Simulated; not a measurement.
The system is MgO2.

```xyz
12
Lattice="4.8286 0.0000 0.0000 0.0000 4.8286 0.0000 0.0000 0.0000 4.8286" Properties=species:S:1:pos:R:3 pbc="T T T"
Mg    0.0000    0.0000    0.0000
Mg    2.4143    0.0000    2.4143
Mg    2.4143    2.4143    0.0000
Mg    0.0000    2.4143    2.4143
O     2.8461    4.3968    0.4318
O     4.3968    0.4318    2.8461
O     0.4318    2.8461    4.3968
O     1.9825    1.9825    1.9825
O     2.8461    2.8461    2.8461
O     4.3968    1.9825    0.4318
O     0.4318    4.3968    1.9825
O     1.9825    0.4318    4.3968
```

The cell is a database's computed one.

| Property | Result |
| --- | --- |
| Program | unnamed code |
| Task | relaxation of cell and atoms |
| Functional | RPBE |
| Potentials or basis | built-in PAW |
| Cutoff | 420 eV (not typed: the program's choice for these potentials) |
| k mesh | 6 × 6 × 6 |
| Occupations | fermi-dirac, width 0.05 eV |
| Spin | no spin polarisation |

At the start: volume 9.38 Å³/atom.

Where does the relaxation end?

It ends after 8 steps and the volume is 10.14 Å³/atom (+8.1 %); space group Pa-3 (No. 205, to 0.05 Å).

The path:
```
step  energy change (eV)  largest force (eV/Å)  volume (Å³)
   1              0.0000                0.0076       112.58
   2             -0.1736                0.0016       116.45
   3             -0.2271                0.0091       120.56
   4             -0.2260                0.0038       120.91
   5             -0.2830                0.0015       120.91
   6             -0.2818                0.0036       121.65
   7             -0.2814                0.0014       121.72
   8             -0.2847                0.0015       121.72
```

Final structure:
```cif
data_structure
_symmetry_space_group_name_H-M 'P 1'
_symmetry_Int_Tables_number 1
_cell_length_a 4.9559
_cell_length_b 4.9559
_cell_length_c 4.9559
_cell_angle_alpha 90.000
_cell_angle_beta 90.000
_cell_angle_gamma 90.000
_cell_volume 121.72
loop_
_atom_site_label
_atom_site_type_symbol
_atom_site_fract_x
_atom_site_fract_y
_atom_site_fract_z
_atom_site_occupancy
Mg1 Mg 0.00000 0.00000 0.00000 1
Mg2 Mg 0.50000 0.00000 0.50000 1
Mg3 Mg 0.50000 0.50000 0.00000 1
Mg4 Mg 0.00000 0.50000 0.50000 1
O1 O 0.58811 0.91189 0.08811 1
O2 O 0.91189 0.08811 0.58811 1
O3 O 0.08811 0.58811 0.91189 1
O4 O 0.41189 0.41189 0.41189 1
O5 O 0.58811 0.58811 0.58811 1
O6 O 0.91189 0.41189 0.08811 1
O7 O 0.08811 0.91189 0.41189 1
O8 O 0.41189 0.08811 0.91189 1
```

Caveat: the plane-wave basis is chosen anew once the cell has moved, so the energies of steps on either side of that aren't comparable; the pressure holds a Pulay correction of +0.7 GPa for the finite cutoff; the PAW data sets come from PBE, with cores solved anew for the run's functional, which leaves a small shift of forces and pressure.

Cost: the RPBE cell relaxation behind this (12 atoms in its input) needed 11 s of wall time on 4 threads of Intel Xeon 6975P-C (Granite Rapids), with a peak memory of 0.58 GiB. Launch command: `dft run input.yaml --threads 4 --pin off --max-ram 11264MiB --backend cpu --events-out ev --progress --plain --runs-dir out`. The host was shared with other jobs. The program was a development build.
